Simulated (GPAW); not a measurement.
# SiO2 (P4_2/mnm) in GPAW: a series of runs, part 4 of 4

GPAW 26.7.0. The steps go on from the part before.

### 6 Relaxation of cell and atoms, PBEsol, target pressure 20 GPa, at which the enthalpy is minimised

run.py

```python
from ase import Atoms
from ase.filters import FrechetCellFilter
from ase.io import write
from ase.optimize import BFGS
from ase.units import GPa
from gpaw import GPAW, PW, setup_paths

setup_paths.insert(0, '.')

atoms = Atoms(['Si', 'Si', 'O', 'O', 'O', 'O'],
              cell=[[4.233169, 0.0, 0.0],
                    [0.0, 4.233169, 0.0],
                    [0.0, 0.0, 2.693495]],
              scaled_positions=[[0.0, 0.0, 0.0],
                                [0.5, 0.5, 0.5],
                                [0.806839, 0.193161, 0.5],
                                [0.306839, 0.306839, 0.0],
                                [0.193161, 0.806839, 0.5],
                                [0.693161, 0.693161, 0.0]],
              pbc=True)

calc = GPAW(mode=PW(800),
            xc='PBEsol',
            kpts={'size': (4, 4, 7), 'gamma': True},
            occupations={'name': 'fermi-dirac', 'width': 0.05},
            nbands=30,
            convergence={'density': 1e-05, 'forces': 0.0001},
            maxiter=150,
            txt='gpaw.txt')
atoms.calc = calc
opt = BFGS(FrechetCellFilter(atoms, scalar_pressure=20 * GPa), trajectory='relax.traj', logfile='-')
done = opt.run(fmax=0.02, steps=60)
calc.write('gs.gpw')
write('result.traj', atoms)
print('Converged:', done)
print('Cell:', atoms.cell.cellpar().round(4))
print('Volume:', round(atoms.get_volume(), 4))
print(atoms.get_scaled_positions().round(5))
```

Potentials or basis: PAW data sets generated in the run's folder for this functional, pw.

Started as:

```sh
$ gpaw-setup -f PBEsol O Si
$ OMP_NUM_THREADS=1 python run.py
```

gpaw.txt:

```text
__  _  _
 | _ |_)|_||  |
 |__||  | ||/\| - 26.7.0

Input parameters:
  mode=PW(ecut=800.0),
  convergence={'density': 1e-05, 'forces': 0.0001},
  kpts=MonkhorstPack(size=(4, 4, 7), gamma=True),
  maxiter=150,
  nbands=30,
  occupations=Occupations(name='fermi-dirac', width=0.05),
  xc=XC(name='PBEsol')

Diagonalizing LCAO Hamiltonian
Converting LCAO to pw mode
    .---------.
   /|         |
  / |O        |
 *  .--Si-----.
 | /      O  /
 |/  O      /
 Si--------*

Atoms  # Å, Bohr magnetons
|   | symbol |        x |        y |        z |    initial magnetic moments |
|---|--------|----------|----------|----------|-----------------------------|
| 0 |     Si | 0.000000 | 0.000000 | 0.000000 | ( 0.0000,  0.0000,  0.0000) |
| 1 |     Si | 2.116585 | 2.116585 | 1.346747 | ( 0.0000,  0.0000,  0.0000) |
| 2 |      O | 3.415486 | 0.817683 | 1.346747 | ( 0.0000,  0.0000,  0.0000) |
| 3 |      O | 1.298901 | 1.298901 | 0.000000 | ( 0.0000,  0.0000,  0.0000) |
| 4 |      O | 0.817683 | 3.415486 | 1.346747 | ( 0.0000,  0.0000,  0.0000) |
| 5 |      O | 2.934268 | 2.934268 | 0.000000 | ( 0.0000,  0.0000,  0.0000) |

Unit cell  # Å
| periodic |        x |        y |        z |  lengths |    angles |
|----------|----------|----------|----------|----------|-----------|
|      yes | 4.233169 | 0.000000 | 0.000000 | 4.233169 | 90.000000 |
|      yes | 0.000000 | 4.233169 | 0.000000 | 4.233169 | 90.000000 |
|      yes | 0.000000 | 0.000000 | 2.693495 | 2.693495 | 90.000000 |

Number of symmetries: 8
Symmetry operations  # r_c * U_cc + t_c -> r_c
|   | kind |            matrix            |
|---|------|------------------------------|
| 0 |  E   |  1, 0, 0,  0, 1, 0,  0, 0, 1 |
| 1 |  σ   |  1, 0, 0,  0, 1, 0,  0, 0,-1 |
| 2 |  σ   |  0, 1, 0,  1, 0, 0,  0, 0, 1 |
| 3 |  C2  |  0, 1, 0,  1, 0, 0,  0, 0,-1 |
| 4 |  σ   |  0,-1, 0, -1, 0, 0,  0, 0, 1 |
| 5 |  C2  |  0,-1, 0, -1, 0, 0,  0, 0,-1 |
| 6 |  C2  | -1, 0, 0,  0,-1, 0,  0, 0, 1 |
| 7 |  i   | -1, 0, 0,  0,-1, 0,  0, 0,-1 |
[... 191 lines left out ...]
Gap: 5.016 eV
Transition (v -> c):
  (s=0, k=0, n=15, [0.00, 0.00, 0.00]) -> (s=0, k=0, n=16, [0.00, 0.00, 0.00])
No difference between direct/indirect transitions

Stress tensor  # eV/Ang^3
|        x |        y |        z |
|----------|----------|----------|
| 0.019489 | 0.000000 | 0.000000 |
| 0.000000 | 0.019489 | 0.000000 |
| 0.000000 | 0.000000 | 0.013720 |

Forces  # eV/Ang
|        x |        y |       z |
|----------|----------|---------|
|  0.00000 |  0.00000 | 0.00000 |  # Si   0
|  0.00000 | -0.00000 | 0.00000 |  # Si   1
| -0.04221 |  0.04221 | 0.00000 |  # O    2
| -0.04221 | -0.04221 | 0.00000 |  # O    3
|  0.04221 | -0.04221 | 0.00000 |  # O    4
|  0.04221 |  0.04221 | 0.00000 |  # O    5

Interpolating wave functions to new cell

           O
              Si
                O
           O
       Si

Atoms  # Å, Bohr magnetons
|   | symbol |        x |         y |        z |    initial magnetic moments |
|---|--------|----------|-----------|----------|-----------------------------|
| 0 |     Si | 0.000000 | -0.000000 | 0.000000 | ( 0.0000,  0.0000,  0.0000) |
| 1 |     Si | 2.110742 |  2.110742 | 1.343178 | ( 0.0000,  0.0000,  0.0000) |
| 2 |      O | 3.405456 |  0.816027 | 1.343178 | ( 0.0000,  0.0000,  0.0000) |
| 3 |      O | 1.294715 |  1.294715 | 0.000000 | ( 0.0000,  0.0000,  0.0000) |
| 4 |      O | 0.816027 |  3.405456 | 1.343178 | ( 0.0000,  0.0000,  0.0000) |
| 5 |      O | 2.926769 |  2.926769 | 0.000000 | ( 0.0000,  0.0000,  0.0000) |

Unit cell  # Å
| periodic |         x |         y |        z |  lengths |    angles |
|----------|-----------|-----------|----------|----------|-----------|
|      yes |  4.221484 | -0.000000 | 0.000000 | 4.221484 | 90.000000 |
|      yes | -0.000000 |  4.221484 | 0.000000 | 4.221484 | 90.000000 |
|      yes |  0.000000 |  0.000000 | 2.686357 | 2.686357 | 90.000000 |

Number of symmetries: 8
Symmetry operations  # r_c * U_cc + t_c -> r_c
|   | kind |            matrix            |
|---|------|------------------------------|
| 0 |  E   |  1, 0, 0,  0, 1, 0,  0, 0, 1 |
| 1 |  σ   |  1, 0, 0,  0, 1, 0,  0, 0,-1 |
| 2 |  σ   |  0, 1, 0,  1, 0, 0,  0, 0, 1 |
| 3 |  C2  |  0, 1, 0,  1, 0, 0,  0, 0,-1 |
| 4 |  σ   |  0,-1, 0, -1, 0, 0,  0, 0, 1 |
| 5 |  C2  |  0,-1, 0, -1, 0, 0,  0, 0,-1 |
| 6 |  C2  | -1, 0, 0,  0,-1, 0,  0, 0, 1 |
| 7 |  i   | -1, 0, 0,  0,-1, 0,  0, 0,-1 |
[... 188 lines left out ...]
Gap: 5.152 eV
Transition (v -> c):
  (s=0, k=0, n=15, [0.00, 0.00, 0.00]) -> (s=0, k=0, n=16, [0.00, 0.00, 0.00])
No difference between direct/indirect transitions

Stress tensor  # eV/Ang^3
|        x |        y |         z |
|----------|----------|-----------|
| 0.005639 | 0.000000 |  0.000000 |
| 0.000000 | 0.005639 |  0.000000 |
| 0.000000 | 0.000000 | -0.004453 |

Forces  # eV/Ang
|        x |        y |       z |
|----------|----------|---------|
|  0.00000 |  0.00000 | 0.00000 |  # Si   0
|  0.00000 |  0.00000 | 0.00000 |  # Si   1
| -0.06499 |  0.06499 | 0.00000 |  # O    2
| -0.06498 | -0.06498 | 0.00000 |  # O    3
|  0.06499 | -0.06499 | 0.00000 |  # O    4
|  0.06498 |  0.06498 | 0.00000 |  # O    5

Interpolating wave functions to new cell

           O Si
                O
                O
       Si  O

Atoms  # Å, Bohr magnetons
|   | symbol |        x |         y |         z |    initial magnetic moments |
|---|--------|----------|-----------|-----------|-----------------------------|
| 0 |     Si | 0.000000 | -0.000000 | -0.000000 | ( 0.0000,  0.0000,  0.0000) |
| 1 |     Si | 2.063737 |  2.063737 |  1.315537 | ( 0.0000,  0.0000,  0.0000) |
| 2 |      O | 3.321475 |  0.805998 |  1.315537 | ( 0.0000,  0.0000,  0.0000) |
| 3 |      O | 1.257739 |  1.257739 | -0.000000 | ( 0.0000,  0.0000,  0.0000) |
| 4 |      O | 0.805998 |  3.321475 |  1.315537 | ( 0.0000,  0.0000,  0.0000) |
| 5 |      O | 2.869734 |  2.869734 | -0.000000 | ( 0.0000,  0.0000,  0.0000) |

Unit cell  # Å
| periodic |         x |         y |         z |  lengths |    angles |
|----------|-----------|-----------|-----------|----------|-----------|
|      yes |  4.127473 | -0.000000 | -0.000000 | 4.127473 | 90.000000 |
|      yes | -0.000000 |  4.127473 | -0.000000 | 4.127473 | 90.000000 |
|      yes |  0.000000 | -0.000000 |  2.631074 | 2.631074 | 90.000000 |

Number of symmetries: 8
Symmetry operations  # r_c * U_cc + t_c -> r_c
|   | kind |            matrix            |
|---|------|------------------------------|
| 0 |  E   |  1, 0, 0,  0, 1, 0,  0, 0, 1 |
| 1 |  σ   |  1, 0, 0,  0, 1, 0,  0, 0,-1 |
| 2 |  σ   |  0, 1, 0,  1, 0, 0,  0, 0, 1 |
| 3 |  C2  |  0, 1, 0,  1, 0, 0,  0, 0,-1 |
| 4 |  σ   |  0,-1, 0, -1, 0, 0,  0, 0, 1 |
| 5 |  C2  |  0,-1, 0, -1, 0, 0,  0, 0,-1 |
| 6 |  C2  | -1, 0, 0,  0,-1, 0,  0, 0, 1 |
| 7 |  i   | -1, 0, 0,  0,-1, 0,  0, 0,-1 |
[... 133 lines left out ...]
SCF iterations
|iter     | |      energy | eigst |  dens |force |
|---------|-|-------------|-------|-------|------|
|iter:   1| |  -50.148499 | -0.23 |       |      |
|iter:   2| |  -49.973886 | -3.25 | -1.22 |      |
|iter:   3| |  -49.309100 | -1.59 | -1.27 |      |
|iter:   4| |  -49.304972 | -3.51 | -2.09 |      |
|iter:   5| |  -49.306079c| -4.47 | -2.54 |      |
|iter:   6| |  -49.306349c| -5.67 | -3.07 |      |
|iter:   7| |  -49.306351c| -7.57c| -4.09 |      |
|iter:   8| |  -49.306351c| -7.58c| -4.56 |      |
|iter:   9| |  -49.306351c| -8.64c| -5.62c|      |
|iter:  10| |  -49.306351c| -9.55c| -6.18c|-4.14c|

Converged in 10 steps
Energy contributions relative to reference atoms: (reference = -23879.261166)

Energy contributions:
  Kinetic:          65.039516
  Coulomb:         -54.660964
  Zero:              0.803972
  External:          0.000000
  Xc:              -60.488876
  Entropy:          -0.000000
  Spinorbit:         0.000000
  ----------------------------
  Free energy:     -49.306351
  Extrapolated:    -49.306351
[... 1695 lines left out ...]
SCF iterations
|iter     | |      energy | eigst |  dens |force |
|---------|-|-------------|-------|-------|------|
|iter:   1| |  -49.333469 | -3.22 |       |      |
|iter:   2| |  -49.333337 | -6.29 | -2.65 |      |
|iter:   3| |  -49.332697c| -4.51 | -2.68 |      |
|iter:   4| |  -49.332729c| -6.21 | -3.40 |      |
|iter:   5| |  -49.332737c| -8.01c| -3.86 |      |
|iter:   6| |  -49.332737c| -8.24c| -5.02c|      |
|iter:   7| |  -49.332737c| -9.12c| -5.46c|-3.89 |
|iter:   8| |  -49.332737c| -9.95c| -5.90c|-4.18c|

Converged in 8 steps
Energy contributions relative to reference atoms: (reference = -23879.261166)

Energy contributions:
  Kinetic:          62.967609
  Coulomb:         -53.021406
  Zero:              0.806924
  External:          0.000000
  Xc:              -60.085863
  Entropy:           0.000000
  Spinorbit:         0.000000
  ----------------------------
  Free energy:     -49.332737
  Extrapolated:    -49.332737
[... 40 lines left out ...]
Forces  # eV/Ang
|        x |        y |       z |
|----------|----------|---------|
|  0.00000 |  0.00000 | 0.00000 |  # Si   0
|  0.00000 |  0.00000 | 0.00000 |  # Si   1
|  0.00230 | -0.00230 | 0.00000 |  # O    2
|  0.00230 |  0.00230 | 0.00000 |  # O    3
| -0.00230 |  0.00230 | 0.00000 |  # O    4
| -0.00230 | -0.00230 | 0.00000 |  # O    5

# Writing to gs.gpw (mode='')
```

What came out:

| Quantity | Value |
| --- | --- |
| Free energy | -49.3327 eV |
| Relaxed volume | 7.49 Å³/atom |
| Relaxed cell | a = 4.112 Å, b = 4.112 Å, c = 2.658 Å, α = 90.00°, β = 90.00°, γ = 90.00° |
| Space group after relaxing (to 0.05 Å) | P4_2/mnm (No. 136) |
| Energy change on relaxing (the enthalpy is what falls) | +27.0 meV/atom |
| Ionic steps | 10 |
| Pressure after relaxing | 20.0 GPa |
| Largest force after relaxing | 0.003 eV/Å |
| Band gap on the k mesh | 6.12 eV, direct |

Forces in eV/Å, atoms in the order of the input:
```
Si   0.000  0.000  0.000
Si   0.000  0.000  0.000
O    0.002 -0.002  0.000
O    0.002  0.002  0.000
O   -0.002  0.002  0.000
O   -0.002 -0.002  0.000
```

Step by step:
```
step  energy change (eV)  largest force (eV/Å)  pressure (GPa)  volume (Å³)
   1              0.0000                0.0597           -2.81        48.27
   2             -0.0036                0.0919           -0.36        47.87
   3              0.1882                0.1634           22.15        44.82
   4              0.1608                0.0827           20.24        45.02
   5              0.1524                0.0100           19.49        45.07
   6              0.1519                0.1004           19.24        45.06
   7              0.1559                0.1402           19.38        45.01
   8              0.1610                0.1062           19.75        44.95
   9              0.1625                0.0348           19.97        44.94
  10              0.1619                0.0033           20.01        44.94
```

Final structure:
```
CELL_PARAMETERS angstrom
4.11181 0.00000 0.00000
0.00000 4.11181 0.00000
0.00000 0.00000 2.65811
ATOMIC_POSITIONS crystal
Si 0.00000 0.00000 0.00000
Si 0.50000 0.50000 0.50000
O 0.80389 0.19611 0.50000
O 0.30390 0.30390 0.00000
O 0.19611 0.80389 0.50000
O 0.69610 0.69610 0.00000
```

Caveat: the real-space grid changes only in steps as the cell moves. A hybrid or GW would open this gap; PBEsol tends to underestimate it.

### 7 Overview

```csv
cell,target pressure,gap on the mesh (eV),pressure (GPa),largest force (eV/Å)
relaxed,-,5.17,0.1,0.01
relaxed to 2 GPa,2 GPa,5.27,2.1,0.02
relaxed to 5 GPa,5 GPa,5.42,5.0,0.01
relaxed to 10 GPa,10 GPa,5.66,10.0,0.01
relaxed to 20 GPa,20 GPa,6.12,20.0,-
```

Alike in all rows: task relaxation of cell and atoms; level PBEsol; potentials or basis PAW data sets generated in the run's folder for this functional, pw; no spin polarisation; k mesh 4 × 4 × 7; cutoff (eV) 800; smearing fermi-dirac 0.05 eV.

Caveats: the real-space grid changes only in steps as the cell moves.

Absolute energies hang on the potentials; compare differences alone.
